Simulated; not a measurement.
**TaRu under changes of volume**

One of the cells (16.185 Å³/atom); the others are scaled copies at fixed shape and fractional positions:

```xyz
2
Lattice="3.1870 0.0000 0.0000 0.0000 3.1870 0.0000 0.0000 0.0000 3.1870" Properties=species:S:1:pos:R:3 pbc="T T T"
Ta    1.5935    1.5935    1.5935
Ru    0.0000    0.0000    0.0000
```

| Quantity | Value |
| --- | --- |
| Program | unnamed code |
| Functional | PBEsol |
| Potentials or basis | all-electron LAPW, scalar-relativistic |
| Cutoff | 291 eV (chosen from the basis error) |
| Basis error allowed | 0.0005 eV/atom |
| k mesh | 8 × 8 × 8 |
| Occupations | fermi-dirac, width 0.05 eV |
| Spin | no spin polarisation |

| volume (Å³/atom) | energy over the lowest point (meV/atom) | pressure (GPa) |
| --- | --- | --- |
| 15.214 | 4.56 | 5.3 |
| 15.538 | 0.00 | -0.6 |
| 15.861 | 6.76 | -5.9 |
| 16.185 | 23.65 | -10.6 |
| 16.509 | 49.58 | -14.8 |
| 16.833 | ? | ? |
| 17.156 | 124.82 | -22.0 |

Problem. What does the run at 16.833 Å³/atom give?

Solution. Energy over the lowest point 83.59 meV/atom; pressure -18.6 GPa.

Worked out: A Birch-Murnaghan fit of order 3 (a polynomial in V^(-2/3)) to the other rows has its minimum at 15.50 Å³/atom with B0 = V·E''(V) = 271 GPa and B' = 4.4. It gives 83.65 meV/atom at 16.833 Å³/atom, against the run's 83.59, and -dE/dV = -18.7 GPa, against -18.6.

Energies are extrapolated to zero smearing.

The runs don't all hold the same shells in valence.

Timing: 7 timed runs behind this (PBEsol single point; inputs of 2 atoms) took 22 to 26 s of wall time each (median 25 s), on one thread of Arm Neoverse V1. Launch command: `dft run input.yaml --threads 1 --pin off --max-ram 3072MiB --backend cpu --events-out ev --progress --plain --runs-dir out`. The hosts were shared, so the times are rough. The program was a development build.
